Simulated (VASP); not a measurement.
# Find the fault: ZnO, electric field gradients

ZnO, P6_3mc (no. 186), 4 atoms in the cell. LDA, electric field gradients; PAW potentials Zn, O (LDA set).

The run ends normally, but its results are wrong: Vzz off by up to 29 % of the largest value; asymmetry off by up to 0.510.

The input:

INCAR:
```
GGA = CA
PREC = Accurate
ENCUT = 120
EDIFF = 1E-7
LREAL = F
LASPH = T
ALGO = Normal
NELM = 120
LWAVE = F
LCHARG = F
ISMEAR = 0
SIGMA = 0.02
LEFG = T
QUAD_EFG = 150 -25.58
KPAR = 4
```

KPOINTS:
```
Automatic mesh
0
Gamma
  6 6 4
  0 0 0
```

POSCAR:
```
ZnO
1.0
    3.2493080000      0.0000000000      0.0000000000
   -1.6246540000      2.8139832727      0.0000000000
    0.0000000000      0.0000000000      5.2057090000
Zn O
2 2
Direct
    0.6666666667      0.3333333333      0.0000000000
    0.3333333333      0.6666666667      0.5000000000
    0.3333333333      0.6666666667      0.8790100000
    0.6666666667      0.3333333333      0.3790100000
```

Commands:
```
cat potpaw_LDA.64/Zn/POTCAR potpaw_LDA.64/O/POTCAR > POTCAR
mpirun -np 4 vasp_std > vasp.out
```

## Answer

Cause: cutoff far too low.

Changes that mend it:
```
- ENCUT = 120
+ ENCUT = 600
```

The working inputs serve as the yardstick here. Their own meshes and cutoffs needn't be converged.

Run times: 3 timed runs behind this (inputs of 4 atoms) took 2.9 s to 2.4 min of wall time each, on 4 MPI ranks of Intel Xeon 6975P-C (Granite Rapids). For example: LDA relaxation, 2.4 min. The hosts were shared with other jobs, which can slow a run.
